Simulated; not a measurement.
Crystal: EuS.

```
Eu S
1.0
     0.00000    2.97850    2.97850
     2.97850    0.00000    2.97850
     2.97850    2.97850    0.00000
Eu S
1 1
Direct
  0.00000 0.00000 0.00000
  0.50000 0.50000 0.50000
```

| Item | Value |
| --- | --- |
| Program | unnamed code |
| Task | relaxation of cell and atoms |
| Functional | PBE |
| Potentials or basis | built-in PAW |
| Cutoff | 420 eV (not typed: the program's choice for these potentials) |
| k mesh | 8 × 8 × 8 |
| Occupations | fermi-dirac, width 0.05 eV |
| Spin | collinear spin, ferromagnetic start |
| Starting moments | [7.0, 0.0] μB |

At the start: volume 26.42 Å³/atom.

**Question.** Where does the relaxation end?

**Answer.** It ends after 5 steps and the volume is 25.03 Å³/atom (-5.3 %); space group Fm-3m (No. 225, to 0.05 Å); moment 6.97 μB per cell.

The path:
```
step  energy change (eV)  largest force (eV/Å)  volume (Å³)
   1              0.0000                0.0000        52.85
   2             -0.0222                0.0000        49.30
   3             -0.0237                0.0000        50.14
   4             -0.0238                0.0000        50.07
   5             -0.0228                0.0000        50.07
```

Final structure:
```
Eu S
1.0
     0.00000    2.92531    2.92531
     2.92531    0.00000    2.92531
     2.92531    2.92531    0.00000
Eu S
1 1
Direct
  0.00000 0.00000 0.00000
  0.50000 0.50000 0.50000
```

Caveat: the plane-wave basis is chosen anew once the cell has moved, so the energies of steps on either side of that aren't comparable; a cell with one magnetic atom can't hold antiferromagnetic order, which such compounds often take; without U or exact exchange the f levels are misplaced, which can close gaps and shift moments and volumes.

Cost: the PBE cell relaxation behind this (2 atoms in its input) took 9.4 s of wall time on 2 threads of Arm Neoverse V2, with a peak memory of 0.35 GiB. The command was `dft run input.yaml --threads 2 --pin off --max-ram 5632MiB --backend cpu --events-out ev --progress --plain --runs-dir out`. The host was shared, and the program was a development build.
